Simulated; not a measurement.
**LaS (Fm-3m): an equation of state far from equilibrium**

An exercise on one series of results from a longer session: the logs are not shown, and one member is left open.

Program: an electronic-structure code. Level of theory: DFT PBE, scalar-relativistic, plane waves, PAW. These are calculated values, not measurements.

## The system as given

Symmetry: Fm-3m, No. 225, cubic system. The conventional cell has a = 5.883 Å, b = 5.883 Å, c = 5.883 Å, α = 90.00°, β = 90.00°, γ = 90.00°. La (site symmetry m-3m) is surrounded by 6 S at 2.94 Å. Around S (site symmetry m-3m) lie 6 La at 2.94 Å.

Coordinates:

```
CELL_PARAMETERS angstrom
0.00000 2.94128 2.94128
2.94128 0.00000 2.94128
2.94128 2.94128 0.00000
ATOMIC_POSITIONS crystal
La 0.00000 0.00000 0.00000
S 0.50000 0.50000 0.50000
```

An earlier run at PBE left this cell at 25.445 Å³/atom and 0.00 GPa (14×14×14 mesh).

The first run:

The input, input.yaml:

```yaml
crystal:
  lattice:
    - [0.0, 2.9015272555, 2.9015272555]
    - [2.9015272555, 0.0, 2.9015272555]
    - [2.9015272555, 2.9015272555, 0.0]
  atoms:
    - { symbol: La, position: [0.0, 0.0, 0.0] }
    - { symbol: S, position: [0.5, 0.5, 0.5] }
basis:
  ecutwfc: 420
  ecutrho_ratio: 4
kpoints:
  mp_grid: { grid: [14, 14, 14] }
hamiltonian:
  xc: pbe
scf:
  occupations: { method: gaussian, width: 0.05 }
output:
  forces: true
  stress: true
  eigenvalues: true
```

Command:

```console
> dft run input.yaml --threads 1 --pin off --max-ram 2560MiB --backend cpu --events-out ev --progress --plain --runs-dir out
```

Among the steps run: Volume × 0.96; Volume × 1.04; Volume × 0.92; Volume × 0.88; Volume × 0.84; Volume × 0.8; Volume × 0.76; Volume × 0.72.

One of the session's tables, all rows but one given; the rest of the session is left out.

It belongs to the step «The curve». 

```
volume (Å³/atom)  energy above the lowest (meV/atom)  pressure (GPa)
          18.321                               903.0            54.5
          19.338                               603.1            40.5
          20.356                               382.2            29.4
          21.374                               224.1            20.7
          22.392                               115.9            13.7
          23.410                                   ?               ?
          24.428                                11.0             3.6
          25.445                                 0.0             0.0
          26.463                                 9.5            -2.9
```

Estimate the missing values for volume (Å³/atom) = 23.410.

Worked estimate for «energy above the lowest (meV/atom)». A straight line through the neighbours (22.392, 115.9) and (24.428, 11.0) gives 115.9 + (11.0 − 115.9) × (23.410 − 22.392) / (24.428 − 22.392) = 63.5; a parabola fitted to 4 rows on both sides gives 47.2.

**Answer.** energy above the lowest (meV/atom): 47.5; pressure (GPa): 8.1. In «energy above the lowest (meV/atom)» the line misses by +16.0 and the parabola by -0.3.

To keep in mind: Other structures may be lower in enthalpy at these pressures.

Time and hardware: 9 of the runs behind this (PBE single point; inputs of 2 atoms) took 2.9 to 3.6 s of wall time each (median 3.2 s), on one thread of Arm Neoverse V2. The hosts were shared, so the times are rough. The program was a development build.
